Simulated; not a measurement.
## Calculated with an electronic-structure code: LaSi₂, vacancy hop by nudged elastic band

Launch command:

```bash
dft run input.yaml --threads 4 --pin off --max-ram 8192MiB --backend cpu --events-out ev --progress --plain --runs-dir out
```

The input file (plane waves):

```yaml
crystal:
  lattice:
    - [0.0, 8.55688, 0.0]
    - [8.55688, 0.0, 0.0]
    - [2.13922, 2.13922, -6.870889]
  atoms:
    - { symbol: Si, position: [0.20925083, 0.20787093, 0.17147581] }
    - { symbol: Si, position: [0.08472595, 0.33331014, 0.66461913] }
    - { symbol: Si, position: [0.16885759, 0.41868934, 0.32923616] }
    - { symbol: Si, position: [0.29173757, 0.29255312, 0.82988419] }
    - { symbol: La, position: [0.00295539, 0.00031045, 0.00306255] }
    - { symbol: La, position: [0.37549322, 0.12639063, 0.50012835] }
    - { symbol: Si, position: [0.21078181, 0.70826007, 0.16536039] }
    - { symbol: Si, position: [0.0856234, 0.83838671, 0.66463302] }
    - { symbol: Si, position: [0.17132615, 0.9165429, 0.32979274] }
    - { symbol: Si, position: [0.29114964, 0.79245166, 0.83176823] }
    - { symbol: La, position: [-0.00041249, 0.49935394, -0.00073678] }
    - { symbol: La, position: [0.37046687, 0.62532494, 0.50418158] }
    - { symbol: Si, position: [0.70748314, 0.21063398, 0.16847432] }
    - { symbol: Si, position: [0.57939805, 0.33129032, 0.66925801] }
    - { symbol: Si, position: [0.66967828, 0.41716843, 0.33099298] }
    - { symbol: Si, position: [0.79079141, 0.29123061, 0.83452754] }
    - { symbol: La, position: [0.50196543, 0.00024917, -0.00184007] }
    - { symbol: Si, position: [0.70774508, 0.70870905, 0.16636641] }
    - { symbol: Si, position: [0.58318724, 0.83416263, 0.66645339] }
    - { symbol: Si, position: [0.66827195, 0.91961068, 0.33513709] }
    - { symbol: Si, position: [0.78816956, 0.79525102, 0.83456615] }
    - { symbol: La, position: [0.4986196, 0.49742532, -0.00047848] }
    - { symbol: La, position: [0.87711723, 0.62546704, 0.49721926] }
kpoints:
  mp_grid: { grid: [2, 2, 2] }
magnetization:
  spin_polarized: false
scf:
  occupations: { method: gaussian, width: 0.1 }
hamiltonian:
  pseudopotentials: { kind: paw }
  xc: pbe
basis:
  ecutwfc: 420
neb:
  images: 5
  relax_end_points: true
  climbing: true
  f_tol: 0.05
  max_iterations: 40
  order_check: false
  final_atoms:
    - { symbol: Si, position: [0.20925083, 0.20787093, 0.17147581] }
    - { symbol: Si, position: [0.08472595, 0.33331014, 0.66461913] }
    - { symbol: Si, position: [0.16885759, 0.41868934, 0.32923616] }
    - { symbol: Si, position: [0.29173757, 0.29255312, 0.82988419] }
    - { symbol: La, position: [0.00295539, 0.00031045, 0.00306255] }
    - { symbol: La, position: [0.37549322, 0.12639063, 0.50012835] }
    - { symbol: Si, position: [0.21078181, 0.70826007, 0.16536039] }
    - { symbol: Si, position: [0.0856234, 0.83838671, 0.66463302] }
    - { symbol: Si, position: [0.17132615, 0.9165429, 0.32979274] }
    - { symbol: Si, position: [0.29114964, 0.79245166, 0.83176823] }
    - { symbol: La, position: [-0.12683056, 0.12303011, 0.50478553] }
    - { symbol: La, position: [0.37046687, 0.62532494, 0.50418158] }
    - { symbol: Si, position: [0.70748314, 0.21063398, 0.16847432] }
    - { symbol: Si, position: [0.57939805, 0.33129032, 0.66925801] }
    - { symbol: Si, position: [0.66967828, 0.41716843, 0.33099298] }
    - { symbol: Si, position: [0.79079141, 0.29123061, 0.83452754] }
    - { symbol: La, position: [0.50196543, 0.00024917, -0.00184007] }
    - { symbol: Si, position: [0.70774508, 0.70870905, 0.16636641] }
    - { symbol: Si, position: [0.58318724, 0.83416263, 0.66645339] }
    - { symbol: Si, position: [0.66827195, 0.91961068, 0.33513709] }
    - { symbol: Si, position: [0.78816956, 0.79525102, 0.83456615] }
    - { symbol: La, position: [0.4986196, 0.49742532, -0.00047848] }
    - { symbol: La, position: [0.87711723, 0.62546704, 0.49721926] }
```

Origin of the cell: a database entry, scaled a little.

The cell is 2×2×1 cells of LaSi2 with one La taken out; atom 11 (La) hops into the empty site, 4.08 Å away before the end points are relaxed. All atoms were shaken by about 0.02 Å first.

Output (shortened):

```
SCF iter   1: F=—  HF=-53936.069456 eV  Δρ=2.69e-3  dr2=6.06e-2
SCF iter   2: F=—  HF=-53936.069394 eV  Δρ=1.56e-3  dr2=2.00e-2  defer=10
SCF iter   3: F=—  HF=-53936.068418 eV  Δρ=2.91e-4  dr2=7.94e-4  defer=10
SCF iter   4: F=—  HF=-53936.068419 eV  Δρ=1.27e-4  dr2=1.32e-4  defer=10
SCF iter   5: F=—  HF=-53936.068421 eV  Δρ=2.78e-5  dr2=7.72e-6  defer=10
SCF iter   6: F=—  HF=-53936.068486 eV  Δρ=8.72e-6  dr2=8.18e-7  defer=10
SCF iter   7: F=-53936.068486 eV  HF=-53936.068486 eV  Δρ=2.83e-6  dr2=9.79e-8
NEB iter   1: max|band force component| = 4.665e0 eV/Å  barrier→ = 7.5749 eV  barrier← = 7.5749 eV  Δτ_max = 0.2000 Å  (62 SCF iters)
NEB iter   2: max|band force component| = 2.154e0 eV/Å  barrier→ = 4.8666 eV  barrier← = 4.8667 eV  Δτ_max = 0.1790 Å  (49 SCF iters)
NEB iter   3: max|band force component| = 5.590e-1 eV/Å  barrier→ = 3.8479 eV  barrier← = 3.8479 eV  Δτ_max = 0.0681 Å  (42 SCF iters)
NEB iter   4: max|band force component| = 1.292e-1 eV/Å  barrier→ = 3.7164 eV  barrier← = 3.7165 eV  CI = image 3  Δτ_max = 0.0347 Å  (40 SCF iters)
NEB iter   5: max|band force component| = 3.865e-2 eV/Å  barrier→ = 3.7005 eV  barrier← = 3.7005 eV  CI = image 3  Δτ_max = 0.0103 Å  (35 SCF iters)
NEB iter   6: max|band force component| = 5.667e-2 eV/Å  barrier→ = 3.6985 eV  barrier← = 3.6985 eV  CI = image 3  Δτ_max = 0.0168 Å  (6 SCF iters)
NEB iter   7: max|band force component| = 2.493e-2 eV/Å  barrier→ = 3.6978 eV  barrier← = 3.6978 eV  CI = image 3  Δτ_max = 0.0000 Å  (27 SCF iters)
--- NEB band (7 images, 7 band iterations, 261 SCF iterations, 67 more in tests of the images' electronic states and relaxations of end points) ---
  forward barrier  = 3.697776 eV
  backward barrier = 3.697835 eV
  lagrangian_above_aufbau_ev (what the smearing adds, to first order; not taken off the barriers): saddle image -0.043738 eV, end points -0.022164 and -0.022485 eV
  climbing image's point = of an order that was not read
  energies are F+E_penalty+E_count in eV, relative to image 0
  image     s (Å)  Δ vs image 0  max|band force component| (eV/Å)
      0    0.0000      0.000000                                 —
      1    0.7613      0.866691                          1.232e-2
      2    1.5226      2.754503                          2.493e-2
  *   3    2.2837      3.697776                          9.644e-3
      4    3.0443      2.755691                          2.466e-2
      5    3.8051      0.869058                          1.233e-2
      6    4.5658     -0.000059                                 —
```

The converged band:

| image | path over all atoms (Å) | ΔF (eV) | La x | y | z (Å) |
| --- | --- | --- | --- | --- | --- |
| 0 | 0.00 | 0.000 | 4.28 | 0.01 | -0.02 |
| 1 | 0.76 | 0.867 | 3.99 | 0.02 | -0.48 |
| 2 | 1.52 | 2.755 | 3.60 | 0.01 | -1.07 |
| 3 | 2.28 | 3.698 | 3.21 | 0.00 | -1.72 |
| 4 | 3.04 | 2.756 | 2.83 | -0.01 | -2.36 |
| 5 | 3.81 | 0.869 | 2.44 | -0.01 | -2.95 |
| 6 | 4.57 | 0.000 | 2.15 | 0.00 | -3.42 |

Highest image (3), forces in eV/Å:

```xyz
23
Lattice="0.000 8.557 0.000 8.557 0.000 0.000 2.139 2.139 -6.871" Properties=species:S:1:pos:R:3:forces:R:3 pbc="T T T" image=3
Si    2.081    2.548   -1.133    0.006   -0.006   -0.005
Si    4.384    2.145   -4.648    0.000    0.000    0.002
Si    4.351    2.547   -2.356   -0.002   -0.003    0.001
Si    4.305    4.276   -5.751   -0.004    0.005   -0.003
La   -0.043    0.009    0.069   -0.002   -0.007   -0.009
La    2.127    4.253   -3.551   -0.001    0.000    0.002
Si    6.394    2.093   -1.221    0.003    0.002   -0.002
Si    8.468    2.146   -4.627   -0.008   -0.002    0.003
Si    8.611    2.058   -2.297   -0.001    0.003    0.005
Si    8.518    4.268   -5.759   -0.002    0.003    0.000
La    3.214    0.003   -1.717    0.000    0.000    0.000
La    6.492    4.284   -3.512    0.003   -0.003   -0.003
Si    2.077    6.015   -1.078    0.002    0.003   -0.001
Si    4.262    6.426   -4.554    0.004   -0.006    0.003
Si    4.348    6.015   -2.300   -0.006    0.006    0.005
Si    4.183    8.557   -5.657    0.000    0.001   -0.002
La   -0.064    4.278    0.079   -0.003    0.003    0.004
Si    6.374    6.505   -1.137    0.002   -0.003   -0.005
Si    8.606    6.434   -4.546    0.002   -0.003    0.000
Si    8.591    6.470   -2.212   -0.003   -0.002    0.002
Si    8.656    8.556   -5.678    0.008    0.002   -0.003
La    4.302    4.310    0.117    0.002    0.000   -0.003
La    6.472    8.554   -3.502    0.002    0.007    0.010
```

Barrier of this path: 3.70 eV forwards, 3.70 eV backwards, after 7 band iterations.

Caveats: no moments, though an odd count or open d shells may carry them; no spin-orbit coupling, though heavy elements are present; the k mesh is coarse if the cell is a metal; a small cell with a neutral vacancy and no spin, whose shape can make like sites unlike; the cell is held at a rescaled volume, and strain moves barriers; the hop was drawn among near neighbours and need not be the easiest path; few images and a loose tolerance, and neither the top nor the ends were tested for their order.

It ran for 7.6 min on 4 threads of Arm Neoverse V1, with other jobs on the host, peak memory 2.9 GiB, from the program's own first density.
